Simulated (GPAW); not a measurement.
Crystal: InAs.

```xyz
2
Lattice="0.0000 3.0180 3.0180 3.0180 0.0000 3.0180 3.0180 3.0180 0.0000" Properties=species:S:1:pos:R:3 pbc="T T T"
In    0.0000    0.0000    0.0000
As    4.5270    4.5270    4.5270
```

| Property | Result |
| --- | --- |
| Program | GPAW 26.7.0 |
| Task | relaxation of cell and atoms |
| Functional | PBEsol |
| Potentials or basis | PAW data sets generated in the run's folder for this functional |
| Cutoff | 600 eV |
| Basis | pw |
| k mesh | 8 × 8 × 8 |
| Occupations | fermi-dirac, width 0.05 eV |
| Spin | no spin polarisation |

At the start: pressure 1.3 GPa; volume 27.49 Å³/atom.

Where does the relaxation end?

Over 3 steps the energy falls by 2.6 meV/atom and the volume is 28.08 Å³/atom (+2.2 %); space group F-43m (No. 216, to 0.05 Å).

The path:
| step | energy change (eV) | largest force (eV/Å) | pressure (GPa) | volume (Å³) |
| --- | --- | --- | --- | --- |
| 1 | 0.0000 | 0.0000 | 1.31 | 54.98 |
| 2 | -0.0020 | 0.0000 | 1.01 | 55.24 |
| 3 | -0.0051 | 0.0000 | 0.03 | 56.17 |

Final structure:
```xyz
2
Lattice="0.0000 3.0396 3.0396 3.0396 0.0000 3.0396 3.0396 3.0396 0.0000" Properties=species:S:1:pos:R:3 pbc="T T T"
In    0.0000    0.0000    0.0000
As    4.5595    4.5595    4.5595
```

Caveat: the real-space grid changes only in steps as the cell moves.

The PBEsol cell relaxation behind this (2 atoms in its input) took 45 s of wall time on one thread of Arm Neoverse V1. The host was shared, so the time is rough.
